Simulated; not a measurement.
## SnSeS in 8 trial structures

SnSeS was placed in 8 structures, taken from a database of computed structures, borrowed from other compounds or built from prototypes, and relaxed with PBEsol and then r2SCAN+rVV10 in a PAW code, symmetry kept. Energies are static, from a final single point; gaps are the least over its mesh and special points. Computed values for non-magnetic cells; some structures come from databases, others from prototypes and may be hypothetical.

| start | ends in | volume (Å³/atom) | energy, r2SCAN+rVV10 (meV/atom) | gap, r2SCAN+rVV10 (eV) | shaken (PBEsol) |
| --- | --- | --- | --- | --- | --- |
| CaClF type (No. 129) | P4/nmm | 25.62 | 348 | metal | falls 279 meV |
| database cell P3m1 (3 atoms) | P3m1 | 24.68 | 1 | 1.24 | returns (6 atoms) |
| LiBeP type (No. 129) | P4/nmm | 22.67 | 223 | metal | undecided on its mesh |
| CrClO type (No. 59) | Pmmn | 25.31 | 118 | 0.34 | falls 5 meV |
| YOF type (No. 166) | R-3m | 25.03 | 6 | 0.87 | returns (6 atoms) |
| NaSnP type (No. 186) | P6_3mc | 24.59 | 0 | 1.04 | returns (6 atoms) |
| AlClO type (No. 59) | Pmmn | 25.31 | 118 | 0.34 | falls 5 meV |
| LiBC type (No. 194) | P6_3/mmc | 22.90 | 750 | metal | falls 346 meV |

Energies count from the lowest cell; the last column tells what a randomly displaced small cell does when relaxed without symmetry, which tests only the distortions that fit it.

The two lowest cells, from NaSnP type (No. 186) and database cell P3m1 (3 atoms), differ by 1 meV an atom, too little for a functional to decide. With PBEsol some shaken cells land within 15 meV an atom of the lowest symmetric one. Other structures, not tried here, could lie lower.

The start from AlClO type (No. 59) relaxes into the same structure as CrClO type (No. 59). The falls are PBEsol's, in meV an atom on the shaken cell's own mesh; a cell that falls isn't a minimum, and its place in the table may change once it distorts.

The cells in order of energy (the first three):
- NaSnP type (No. 186): P6_3mc, 24.59 Å³ an atom. Around Sn lie 3 S at 2.60 Å and 3 Se at 2.69 Å; around Se lie 3 Sn at 2.69 Å; around S lie 3 Sn at 2.60 Å.
- database cell P3m1 (3 atoms): P3m1, 24.68 Å³ an atom. Sn has 3 S at 2.60 Å and 3 Se at 2.68 Å; Se has 3 Sn at 2.68 Å; S has 3 Sn at 2.60 Å.
- YOF type (No. 166): R-3m, 25.03 Å³ an atom. Sn has 3 S at 2.60 Å and 3 Se at 2.69 Å; Se has 3 Sn at 2.69 Å; S has 3 Sn at 2.60 Å.

The lowest symmetric cell:
```
CELL_PARAMETERS angstrom
3.74558 0.00000 0.00000
-1.87279 3.24376 0.00000
0.00000 0.00000 12.14251
ATOMIC_POSITIONS crystal
Sn 0.33333 0.66667 0.29297
Sn 0.66667 0.33333 0.79297
Se 0.00000 0.00000 0.92406
Se 0.00000 0.00000 0.42406
S 0.33333 0.66667 0.67378
S 0.66667 0.33333 0.17378
```

No spin-orbit coupling is included; it can move band edges with weight on the heavy atoms by tenths of an eV.

Wall-clock times with 3 to 6 atoms in the input: r2SCAN+rVV10 single point (8 runs), 22 to 86 s each; r2SCAN+rVV10 relaxation (8 runs), 79 s to 6.7 min each; PBEsol relaxation (16 runs), 22 s to 17 min each. They ran on 2 threads of various Arm Neoverse and Intel Xeon processors. Launch command: `dft run input.yaml --threads 2 --pin off --max-ram 2211MiB --backend cpu --events-out ev --progress --plain --runs-dir out`. This isn't a like-for-like benchmark. The hosts were shared, so the times are rough. The program was a development build.
